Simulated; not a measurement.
# Ge: molecular dynamics, part 1 of 2

The plan is to heat the crystal hard, then cool it somewhat, and see whether it keeps its order. Runs: 60 steps of 2.25 fs under a Nosé-Hoover thermostat at 3500 K; 80 steps of 3 fs under a Langevin thermostat at 2100 K. The start is the crystal (diamond), its volume scaled by 1.05.

Program: an electronic-structure code. Level of theory: DFT PBE, plane waves, PAW, scalar-relativistic, no spin polarisation. These are calculated values, not measurements.

**What is known from experiment.**

The values are for bulk germanium in the cubic diamond structure (Fd-3m); all but the Raman line are taken from reference works and serve as general guides rather than fine tests. The room-temperature lattice constant is 0.5658 nm [5] and the density at 298 K is 5.3234 g/cm³ [6]; the two agree to within 0.1%. At room temperature the linear thermal expansion coefficient is 5.8 × 10⁻⁶ /K and the specific heat is 0.31 J/(g K) [7]. The room-temperature elastic constants are C11 = 1.289, C12 = 0.483 and C44 = 0.671, in units of 10¹² dyn/cm² [3]. Coherent inelastic neutron scattering at room temperature puts the zone-centre optical phonon at 9.02 ± 0.02 THz [1]. Micro-Raman scattering with 488 nm excitation gives 301 cm⁻¹ for the same mode in a bulk reference sample [8], which agrees within the neutron uncertainty. At X the neutron frequencies are 2.38 ± 0.02 THz (TA), 7.14 ± 0.02 THz (the degenerate LA/LO mode) and 8.17 ± 0.03 THz (TO) [1]. At L they are 1.87 ± 0.02 THz (TA), 6.63 ± 0.04 THz (LA), 7.27 ± 0.02 THz (the optical mode of L1 symmetry) and 8.55 ± 0.03 THz (TO) [1].

The fundamental gap is indirect, from Γ8 to L6, and magnetotransmission at 1.5 K gives 0.744 ± 0.001 eV [4]. The 1S indirect exciton, measured at 2.1 and 5.1 K, lies at 0.74046 ± 0.00003 eV [4], lower by the exciton binding energy of roughly 4 meV, so it is not itself the band gap. The direct gap at Γ, from magnetoabsorption, is 0.898 ± 0.001 eV at 1.5 K and 0.805 ± 0.001 eV at 293 K [4], a fall of 0.093 eV on warming. Electroreflectance at 10 K gives a valence-band spin-orbit splitting of 0.297 eV [4]. A static calculation without spin-orbit coupling misses the rise of the valence-band top by a third of this splitting, about 0.1 eV, as well as the zero-point lowering of the gaps, and both omissions make its gaps larger. The pressure coefficients are 5 × 10⁻⁶ eV cm²/kgf for the indirect gap and 12 × 10⁻⁶ eV cm²/kgf for the direct gap [9], or about 0.05 and 0.12 eV/GPa. The static dielectric constant at room temperature is 16.0 [7].

Cyclotron and magnetophonon resonance over 30–100 K give electron masses at the L minimum of 0.0807 ± 0.0008 m0 (transverse) and 1.57 ± 0.03 m0 (longitudinal) [2]. At 30 K the electron mass at Γ is 0.0380 ± 0.0005 m0 from piezomagnetoreflectance, and the split-off hole mass is 0.095 ± 0.007 m0 from piezomagnetoabsorption [2]. Cyclotron resonance at 4 K, with the field along [100], [110] and [111] in turn, gives heavy-hole masses of 0.284 ± 0.001, 0.352 ± 0.004 and 0.376 ± 0.001 m0, and light-hole masses of 0.0438 ± 0.0003, 0.0430 ± 0.0003 and 0.0426 ± 0.0002 m0 [2]. These hole masses describe orbits around the field direction, not the band curvature along it.

Sources

[1] a printed reference work, on heat capacities and phonon frequencies of group IV semiconductors
[2] a printed reference work, on effective masses and transport in group IV semiconductors
[3] a printed reference work, on silicon and semiconductor properties for mechanical sensors
[4] a printed reference work, on band gaps and excitons of Group IV semiconductors
[5] a printed reference work, on introduction to compound semiconductors and their properties
[6] a printed reference work, on unit conversions and silicon and germanium properties
[7] a printed reference work, on semiconductor property tables for germanium, silicon, gallium arsenide
[8] "Defect-free high Sn-content GeSn on insulator grown by rapid melting growth" (2016, doi:10.1038/srep38386)
[9] a printed reference work, on pressure dependence of semiconductor energy gaps

The runs below aren't set against these values.

## 1. The starting structure

The cell holds 16 atoms (Ge16): a = 8.136 Å, b = 8.136 Å, c = 8.136 Å, α = 60.00°, β = 60.00°, γ = 60.00°.

Structure file:

```
Ge
1.0
     0.00000    5.75280    5.75280
     5.75280    0.00000    5.75280
     5.75280    5.75280    0.00000
Ge
16
Direct
  0.00000 0.00000 0.00000
  0.12500 0.12500 0.12500
  0.00000 0.00000 0.50000
  0.12500 0.12500 0.62500
  0.00000 0.50000 0.00000
  0.12500 0.62500 0.12500
  0.00000 0.50000 0.50000
  0.12500 0.62500 0.62500
  0.50000 0.00000 0.00000
  0.62500 0.12500 0.12500
  0.50000 0.00000 0.50000
  0.62500 0.12500 0.62500
  0.50000 0.50000 0.00000
  0.62500 0.62500 0.12500
  0.50000 0.50000 0.50000
  0.62500 0.62500 0.62500
```

## 2. Run 1

60 steps of 2.25 fs under a Nosé-Hoover thermostat at 3500 K.

Contents of input.yaml:

```yaml
crystal:
  lattice:
    - [0.0, 5.752803, 5.752803]
    - [5.752803, 0.0, 5.752803]
    - [5.752803, 5.752803, 0.0]
  atoms:
    - { symbol: Ge, position: [0.0, 0.0, 0.0] }
    - { symbol: Ge, position: [0.125, 0.125, 0.125] }
    - { symbol: Ge, position: [0.0, 0.0, 0.5] }
    - { symbol: Ge, position: [0.125, 0.125, 0.625] }
    - { symbol: Ge, position: [0.0, 0.5, 0.0] }
    - { symbol: Ge, position: [0.125, 0.625, 0.125] }
    - { symbol: Ge, position: [0.0, 0.5, 0.5] }
    - { symbol: Ge, position: [0.125, 0.625, 0.625] }
    - { symbol: Ge, position: [0.5, 0.0, 0.0] }
    - { symbol: Ge, position: [0.625, 0.125, 0.125] }
    - { symbol: Ge, position: [0.5, 0.0, 0.5] }
    - { symbol: Ge, position: [0.625, 0.125, 0.625] }
    - { symbol: Ge, position: [0.5, 0.5, 0.0] }
    - { symbol: Ge, position: [0.625, 0.625, 0.125] }
    - { symbol: Ge, position: [0.5, 0.5, 0.5] }
    - { symbol: Ge, position: [0.625, 0.625, 0.625] }
basis:
  ecutwfc: 420.0
kpoints:
  mp_grid: { grid: [2, 2, 2] }
hamiltonian:
  xc: pbe
scf:
  occupations: { method: fermi_dirac, width: 0.3 }
  lower_state_search: "off"
md:
  timestep: 2.25
  n_steps: 60
  ensemble: nvt_nose_hoover
  temperature: 3500.0
  initial_velocities: maxwell_boltzmann
  seed: 388758
  nose_hoover: { tau: 50.0, chain_length: 1 }
```

The run is started by

```bash
> dft run input.yaml --threads 2 --pin off --max-ram 5120MiB --backend cpu --events-out ev --progress --plain --runs-dir out
```

Log, shortened:

```text
Warning: md: disabling space-group detection — thermal motion breaks the input geometry's symmetry, so no spatial operation reduces the k-mesh or symmetrises the density; time reversal is kept, so that k and −k are solved as one point where they differ and the mesh holds both, and exact [...]
Warning: RAYON_NUM_THREADS=2 ignored (pool sized by the plan → 2); use --threads N
band count auto-derived: 147 (N_el = 224.0; filled up to band 112; 135 by the electrons, moments and atoms)
[...]
Pseudopotentials: kind: paw
Pseudopotential: Ge, paw, valence charge 14, recommended cutoff 420 eV (normal), Ge.paw
Functional definition: PBE
[...]
Crystal: 16 atoms, lattice volume = 380.775 Å³
Basis set: ecut = 420 eV, 7391 PW (Γ), exchange–correlation on 120×120×120 points (8 copies of the dense FFT grid, shifted against one another)
Bands: 147, of which v1, the nominal top of the filled ones, is band 112 counted from 1 (111 counted from 0)
Symmetry: 1 space group operations
k-points: 8
[...]
SCF iter   1: F=—  HF=-68718.335074 eV  |F-HF|=—  |Δ(HF+E_count)|=         —  Δρ=1.23e-3  dr2=4.22e-3  ethr=1.77e-3  ⟨swp⟩=5.0  Hψ=3928  notcnv=0
[...]
md step     0: t =     0.00 fs  T =  3500.0 K  F+E_penalty+E_count = -68718.33063190 eV  E_kin = 6.786150 eV  conserved = -68711.54448196 eV  (7 SCF iters)
[...]
md step     5: t =    11.25 fs  T =  3026.0 K  F+E_penalty+E_count = -68717.40117421 eV  E_kin = 5.867041 eV  conserved = -68711.54175806 eV  (5 SCF iters)
[...]
md step    10: t =    22.50 fs  T =  2083.2 K  F+E_penalty+E_count = -68715.49285642 eV  E_kin = 4.039135 eV  conserved = -68711.53708827 eV  (7 SCF iters)
[...]
md step    15: t =    33.75 fs  T =  1516.2 K  F+E_penalty+E_count = -68714.20659808 eV  E_kin = 2.939784 eV  conserved = -68711.53518823 eV  (3 SCF iters)
[...]
md step    19: t =    42.75 fs  T =  1603.6 K  F+E_penalty+E_count = -68714.12661837 eV  E_kin = 3.109282 eV  conserved = -68711.53673761 eV  (3 SCF iters)
[...]
md step    20: t =    45.00 fs  T =  1689.9 K  F+E_penalty+E_count = -68714.20882601 eV  E_kin = 3.276589 eV  conserved = -68711.53729185 eV  (6 SCF iters)
```

## 3. The log goes on: dynamics from the start

The log, continued, shortened:

```text
[...]
md step    21: t =    47.25 fs  T =  1794.9 K  F+E_penalty+E_count = -68714.31522944 eV  E_kin = 3.480152 eV  conserved = -68711.53782738 eV  (4 SCF iters)
[...]
md step    31: t =    69.75 fs  T =  3098.3 K  F+E_penalty+E_count = -68715.04216982 eV  E_kin = 6.007322 eV  conserved = -68711.53960604 eV  (4 SCF iters)
[...]
md step    41: t =    92.25 fs  T =  3729.7 K  F+E_penalty+E_count = -68713.40299127 eV  E_kin = 7.231424 eV  conserved = -68711.53411537 eV  (3 SCF iters)
[...]
md step    51: t =   114.75 fs  T =  5292.7 K  F+E_penalty+E_count = -68713.12611184 eV  E_kin = 10.262030 eV  conserved = -68711.53586392 eV  (4 SCF iters)
[...]
md step    59: t =   132.75 fs  T =  6037.6 K  F+E_penalty+E_count = -68712.61732807 eV  E_kin = 11.706223 eV  conserved = -68711.53758765 eV  (4 SCF iters)
[...]
md step    60: t =   135.00 fs  T =  5989.2 K  F+E_penalty+E_count = -68712.41600649 eV  E_kin = 11.612513 eV  conserved = -68711.53689909 eV  (9 SCF iters)
SCF converged after 9 iterations
Free energy (F): -68712.416006 eV
[...]
E sigma→0 (E₀):  -68710.985673 eV
Entropy (-TS):   -2.860667 eV (-178.792 meV/atom)
Fermi energy:    7.733431 eV
[...]
--- Forces (eV/Å), atoms counted from 1 ---
  atom   1  Ge    -0.04568922    -0.04355227    -0.03421822
  atom   2  Ge    -0.21617524     0.22540157    -0.05494945
  atom   3  Ge     0.17747070     0.34015308     0.04875757
  atom   4  Ge    -1.10682291    -1.12460888    -4.52058368
  atom   5  Ge     0.48898043    -0.35080703    -0.38232180
  atom   6  Ge    -0.04957323    -0.08759045     0.48145998
  atom   7  Ge     0.00125907    -0.10890318    -0.19376442
  atom   8  Ge     0.38377786    -0.20315969     0.21442299
[...]
--- MD trajectory: 60 steps, t = 0.0 → 135.0 fs ---
  final state: T = 5989.2 K   F+E_penalty+E_count = -68712.41600649 eV   E_kin = 11.612513 eV
  conserved energy: peak-to-peak 1.057e-2 eV (6.604e-4 eV/atom) over 135.0 fs
```

Wall time 10 min (2 threads of Arm Neoverse V2, shared host); peak memory 1.3 GiB.

## 4. The trajectory

One step in 5; energies are changes from step 0; msd is the mean square displacement from the start, the centre of mass held:

| time (fs) | T (K) | potential energy change (meV/atom) | conserved energy change (meV/atom) | msd Ge (Å²) |
| --- | --- | --- | --- | --- |
| 0.0 | 3500 | 0.0 | 0.00 | 0.000 |
| 11.2 | 3026 | 58.1 | 0.17 | 0.014 |
| 22.5 | 2083 | 177.4 | 0.46 | 0.048 |
| 33.8 | 1516 | 257.8 | 0.58 | 0.088 |
| 45.0 | 1690 | 257.6 | 0.45 | 0.129 |
| 56.2 | 2325 | 220.0 | 0.32 | 0.173 |
| 67.5 | 2991 | 203.1 | 0.30 | 0.230 |
| 78.8 | 3402 | 236.3 | 0.41 | 0.310 |
| 90.0 | 3654 | 297.9 | 0.62 | 0.417 |
| 101.2 | 4211 | 329.7 | 0.64 | 0.557 |
| 112.5 | 5109 | 326.7 | 0.55 | 0.737 |
| 123.8 | 5887 | 327.3 | 0.46 | 0.969 |
| 135.0 | 5989 | 369.7 | 0.47 | 1.253 |

time (fs), T (K) and a bar:
```
      0.0       3500 #############
      6.8       3318 ############
     11.2       3026 ##########
     18.0       2459 ######
     22.5       2083 ####
     29.2       1657 #
     36.0       1494 
     40.5       1540 
     47.2       1795 ##
     51.8       2045 ####
     58.5       2468 ######
     65.2       2872 #########
     69.8       3098 ###########
     76.5       3344 ############
     83.2       3497 #############
     87.8       3594 ##############
     94.5       3822 ###############
     99.0       4063 #################
    105.8       4549 ####################
    112.5       5109 ########################
    117.0       5467 ##########################
    123.8       5887 #############################
    128.2       6033 ##############################
    135.0       5989 ##############################
```

Pair distribution over the second half of the run:

```
r (Å)  g Ge–Ge
 0.68     0.00
 0.84     0.00
 1.00     0.00
 1.16     0.00
 1.32     0.00
 1.48     0.00
 1.64     0.00
 1.80     0.00
 1.96     0.00
 2.12     0.04
 2.28     0.51
 2.44     1.30
 2.60     2.36
 2.76     1.60
 2.92     1.10
 3.08     0.63
 3.24     0.95
```

First peaks of g(r) (not always the tallest), and, where a minimum follows, the mean number of second-named atoms round a first-named one up to the next minimum:

```csv
pair,peak (Å),height,minimum (Å),neighbours
Ge–Ge,2.60,2.4,-,-
```

## 5. Snapshots as a file

Extended XYZ, with forces in eV/Å:

```xyz
16
Lattice="0.000 5.753 5.753 5.753 0.000 5.753 5.753 5.753 0.000" Properties=species:S:1:pos:R:3:forces:R:3 pbc="T T T" time_fs=22.5 T=2083 dE=2.8378
Ge    0.013    0.000   -0.143   -0.817   -1.091    0.374
Ge    1.198    1.392    1.332    2.124    0.254   -0.087
Ge    3.005    2.980    0.056   -0.297   -0.588    2.026
Ge    4.426    4.328    1.531   -0.152    0.687    0.540
Ge    2.637   -0.029    2.843    1.052   -0.392   -0.110
Ge    4.341    1.294    4.238   -1.438    0.951   -0.310
Ge    5.853    2.660    2.822   -1.128    1.793    1.542
Ge    7.298    4.162    4.495   -1.353    0.640   -1.995
Ge    0.208    2.864    2.873   -2.343   -0.768   -0.362
Ge    1.341    4.217    4.288    1.533    1.884    0.495
Ge    2.793    6.044    3.023   -0.048   -2.783   -0.726
Ge    4.140    7.351    4.334    2.479   -0.011   -0.021
Ge    2.733    2.963    5.755    1.886   -0.613    0.617
Ge    4.607    4.409    7.282   -1.818   -0.063   -0.152
Ge    5.732    5.712    5.564    0.120    0.795    0.520
Ge    7.203    7.180    7.234    0.201   -0.696   -2.350
16
Lattice="0.000 5.753 5.753 5.753 0.000 5.753 5.753 5.753 0.000" Properties=species:S:1:pos:R:3:forces:R:3 pbc="T T T" time_fs=45.0 T=1690 dE=4.1218
Ge   -0.028   -0.067   -0.265   -1.299   -0.764    0.813
Ge    1.083    1.360    1.216    2.284    0.243   -0.017
Ge    3.117    3.052    0.239   -0.719   -0.539    1.536
Ge    4.534    4.387    1.664    0.008    0.801    0.654
Ge    2.456   -0.084    2.801    1.127   -0.409   -0.096
Ge    4.275    1.204    4.138   -1.572    0.857   -0.328
Ge    5.889    2.547    2.861   -0.713    1.593    1.140
Ge    7.325    4.041    4.558   -1.270    0.422   -1.792
Ge    0.280    2.805    2.851   -2.086   -0.493    0.073
Ge    1.337    4.229    4.288    1.774    1.233   -0.036
Ge    2.705    6.173    3.130   -0.017   -2.579   -0.576
Ge    4.114    7.515    4.351    2.375   -0.212   -0.289
Ge    2.704    3.016    5.796    2.004   -0.486    0.521
Ge    4.796    4.505    7.365   -1.799    0.310   -0.341
Ge    5.718    5.719    5.403    0.113    0.557    0.700
Ge    7.224    7.125    7.132   -0.211   -0.534   -1.964
16
Lattice="0.000 5.753 5.753 5.753 0.000 5.753 5.753 5.753 0.000" Properties=species:S:1:pos:R:3:forces:R:3 pbc="T T T" time_fs=67.5 T=2991 dE=3.2504
Ge   -0.169   -0.196   -0.346   -1.305    0.214    0.968
Ge    1.112    1.341    1.081    1.321    0.115    0.001
Ge    3.193    3.092    0.551   -1.165   -0.734   -0.711
Ge    4.656    4.513    1.861   -0.003    0.721    0.422
Ge    2.328   -0.177    2.744    0.767   -0.267   -0.292
Ge    4.092    1.161    4.005   -0.588    0.356    0.303
Ge    5.879    2.528    2.982    0.049    0.040   -0.559
Ge    7.269    3.935    4.507    0.117    0.234   -0.007
Ge    0.217    2.706    2.828   -0.194    0.739    0.175
Ge    1.457    4.325    4.286    0.728   -1.077   -0.353
Ge    2.607    6.144    3.208    0.838    0.044   -0.970
Ge    4.244    7.687    4.356   -0.160   -0.742    0.325
Ge    2.814    3.044    5.879    1.264    0.102   -0.003
Ge    4.883    4.635    7.436   -1.349    0.218   -0.437
Ge    5.711    5.766    5.267    0.017   -0.009    0.631
Ge    7.235    7.025    6.884   -0.338    0.048    0.508
16
Lattice="0.000 5.753 5.753 5.753 0.000 5.753 5.753 5.753 0.000" Properties=species:S:1:pos:R:3:forces:R:3 pbc="T T T" time_fs=90.0 T=3654 dE=4.7665
Ge   -0.428   -0.347   -0.380    0.100    0.111    0.244
Ge    1.245    1.325    0.917   -0.187   -0.125    0.224
Ge    3.208    3.091    0.897   -0.227   -0.262   -1.000
Ge    4.805    4.718    2.134   -0.142    0.312   -0.150
Ge    2.228   -0.311    2.653    0.173   -0.214   -0.555
Ge    3.823    1.140    3.861    0.608    0.396    0.690
Ge    5.859    2.509    3.094   -0.917   -1.354   -1.624
Ge    7.206    3.828    4.440    1.141    0.916    1.384
Ge    0.125    2.635    2.799    1.880    1.363   -1.659
Ge    1.649    4.368    4.272   -1.493   -2.623    1.195
Ge    2.549    6.110    3.225    1.552    2.436   -1.868
Ge    4.397    7.843    4.391   -2.283   -0.878    1.885
Ge    3.041    3.080    5.982    0.048   -0.011   -0.256
Ge    4.888    4.809    7.492   -0.724   -0.168   -0.214
Ge    5.700    5.822    5.145   -0.490   -0.827   -0.008
Ge    7.233    6.907    6.606    0.959    0.927    1.713
16
Lattice="0.000 5.753 5.753 5.753 0.000 5.753 5.753 5.753 0.000" Properties=species:S:1:pos:R:3:forces:R:3 pbc="T T T" time_fs=112.5 T=5109 dE=5.2278
Ge   -0.751   -0.524   -0.399    0.308   -0.149    0.011
Ge    1.403    1.297    0.729   -0.741   -0.300   -0.012
Ge    3.206    3.070    1.254    0.464    0.275   -0.137
Ge    4.980    4.995    2.460   -0.086   -0.122   -0.540
Ge    2.121   -0.493    2.500    0.030   -0.337   -0.662
Ge    3.528    1.143    3.732    0.625    0.431    0.553
Ge    5.774    2.398    3.122   -0.836   -1.002   -1.150
Ge    7.204    3.756    4.448    0.908    0.450    1.080
Ge    0.128    2.641    2.663    0.826    0.826   -0.700
Ge    1.799    4.252    4.322   -0.822   -0.737    0.214
Ge    2.578    6.217    3.126    0.326    0.904   -0.527
Ge    4.440    7.980    4.553   -1.198    0.153    0.635
Ge    3.331    3.124    6.093   -0.434   -0.137   -0.218
Ge    4.840    5.013    7.545   -0.114   -0.249   -0.034
Ge    5.652    5.835    4.998   -0.748   -0.900   -0.026
Ge    7.295    6.824    6.381    1.492    0.895    1.515
16
Lattice="0.000 5.753 5.753 5.753 0.000 5.753 5.753 5.753 0.000" Properties=species:S:1:pos:R:3:forces:R:3 pbc="T T T" time_fs=135.0 T=5989 dE=5.9146
Ge   -1.111   -0.742   -0.419   -0.046   -0.044   -0.034
Ge    1.542    1.248    0.508   -0.216    0.225   -0.055
Ge    3.231    3.061    1.659    0.177    0.340    0.049
Ge    5.172    5.310    2.789   -1.107   -1.125   -4.521
Ge    2.002   -0.730    2.276    0.489   -0.351   -0.382
Ge    3.222    1.174    3.621   -0.050   -0.088    0.481
Ge    5.618    2.198    3.074    0.001   -0.109   -0.194
Ge    7.267    3.703    4.533    0.384   -0.203    0.214
Ge    0.196    2.708    2.448   -0.023    0.150    0.033
Ge    1.913    4.052    4.402   -0.213    0.270   -0.388
Ge    2.643    6.418    2.965   -0.088    0.014    0.262
Ge    4.398    8.143    4.796   -0.415    0.188   -0.253
Ge    3.644    3.168    6.208   -0.318   -0.038    0.004
Ge    4.773    5.236    7.603    0.260   -0.118   -0.058
Ge    5.551    5.796    4.846    0.439    0.745    4.696
Ge    7.467    6.787    6.220    0.725    0.142    0.146
```

Reading of run 1. Against a set 3500 K the second half averages 4472 K, going from 2991 to 5989 K over that half. The conserved energy strays from its start by at most 0.66 meV/atom, 0.2 % of the mean kinetic energy, which is good for a step of 2.25 fs. By the end 1 of 16 atoms (1 Ge) stand more than 1.74 Å from where they began, which a hop or a large turn of a group can both give. Counted from the crystal's sites, with the common drift removed, the atoms stand 1.05 Å away over the last tenth of the run (root mean square), 42 % of the neighbour distance: well past the 10 to 20 % at which crystals usually melt, so the lattice order is being lost.

(Continued in part 2 of 2.)
